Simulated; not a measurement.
The system is MnSe.

```
Se Mn
1.0
     0.00000    2.73429    2.73429
     2.73429    0.00000    2.73429
     2.73429    2.73429    0.00000
Se Mn
1 1
Direct
  0.50000 0.50000 0.50000
  0.00000 0.00000 0.00000
```

The cell is a database's computed one.

Base run:

- Program: an electronic-structure code
- Functional: PBEsol
- Potentials or basis: built-in PAW
- Cutoff: 420 eV (not typed: the program's choice for these potentials)
- k mesh: 7 × 7 × 7
- Occupations: fermi-dirac, width 0.05 eV
- Spin: collinear spin, ferromagnetic start
- Starting moments: [0.0, 6.0] μB
- Fixed moment: 6 μB

Its results: pressure 6.6 GPa; site moments Se +0.55; Mn +4.66 μB.

The run is repeated on the same cell with these changes: fixed moment from 6 μB to 5 μB; moments at the start from [0.0, 6.0] to [0.0, 5.0]. What comes out?

Pressure -3.1 GPa; site moments Se +0.18; Mn +4.42 μB.

Caveats: the total moment is fixed, so each spin has its own Fermi level; a cell with one magnetic atom can't hold antiferromagnetic order, which such compounds often take; the PAW data sets come from PBE, with cores solved anew for the run's functional, which leaves a small shift of forces and pressure; the thresholds are loose for stress.

Of two timed runs behind this (PBEsol single point; inputs of 2 atoms), the shorter needed 2.2 s of wall time and the longer 2.3 s, on 2 threads of Arm Neoverse V1. Launch command: `dft run input.yaml --threads 2 --pin off --max-ram 5632MiB --backend cpu --events-out ev --progress --plain --runs-dir out`. The hosts were shared, and the program was a development build.
